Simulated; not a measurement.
**ZrO₂ (Fm-3m), work and stress of cleavage**

Computed with an electronic-structure code, DFT PBE, scalar-relativistic, plane waves, PAW. The runs took a 420 eV cutoff, a Γ-centred 7×7×3 mesh and Gaussian smearing (0.05 eV). No spin polarisation. Energies are free energies at this smearing, counted from the undisturbed cell; pressure is positive in compression.

The undisturbed cell (relaxed at this level; this fluorite-type form isn't the usual structure):

```
Zr O
1.0
     2.55790   -2.55790    0.00000
     2.55790    0.00000   -2.55790
     5.11580    5.11580    5.11580
Zr O
3 6
Direct
  0.00000 0.00000 0.83335
  0.33333 0.33333 0.50002
  0.66667 0.66667 0.16668
  0.66667 0.66667 0.41668
  0.00000 0.00000 0.08335
  0.33333 0.33333 0.75002
  0.66667 0.66667 0.91668
  0.00000 0.00000 0.58335
  0.33333 0.33333 0.25002
```

The cut lies on the cell's a–b face, a (1 1 1) plane (indices in the standard cell, whose axes needn't be the Cartesian ones shown) of area 11.33 Å², between layers 1.48 Å apart. Vector c is lengthened by d along the normal with the atoms' Cartesian places fixed: one unrelaxed cut a cell. The traction is positive where the two halves pull on each other.

| d (Å) | energy (J/m²) | traction (GPa) |
| --- | --- | --- |
| -0.30 | 1.15 | -100.3 |
| -0.15 | 0.21 | -32.5 |
| 0.00 | 0.00 | 0.0 |
| 0.25 | 0.28 | 17.0 |
| 0.50 | 0.71 | 16.4 |
| 0.75 | 1.07 | 12.1 |
| 1.00 | 1.32 | 8.1 |
| 1.50 | 1.59 | 3.3 |
| 2.00 | 1.69 | 1.3 |
| 3.00 | 1.76 | 0.2 |
| 4.50 | 1.77 | 0.0 |
| 6.00 | 1.77 | 0.0 |

Question: What are the work of separation and the cleavage stress, and do they fit the universal binding curve?

Answer: The energy levels off near W ≈ 1.77 J/m² (the traction is down to 0.0 GPa), the energy of the two unrelaxed faces, 0.89 J/m² each on average. The largest sampled traction is 17.0 GPa at d = 0.25 Å, and a parabola through it and its two neighbours peaks at σ_max ≈ 18.9 GPa, d ≈ 0.37 Å. The curve E = W[1 − (1 + d/ℓ)exp(−d/ℓ)] peaks in traction at d = ℓ with σ_max = W/(eℓ); with 1 J/m² per Å = 10 GPa this W and σ_max give ℓ = 0.34 Å. A parabola through that curve at the same three d peaks at 0.37 Å, against 0.37 Å here, a fair fit. Real crystals break at far lower stress, because cracks concentrate it, and on the plane of lowest W, which needn't be this one.

The cut is rigid; relaxing the faces lowers these energies and usually the stresses.

Cost: 12 runs of about 2.5 core-minutes in all, on Arm Neoverse N1 (shared hosts).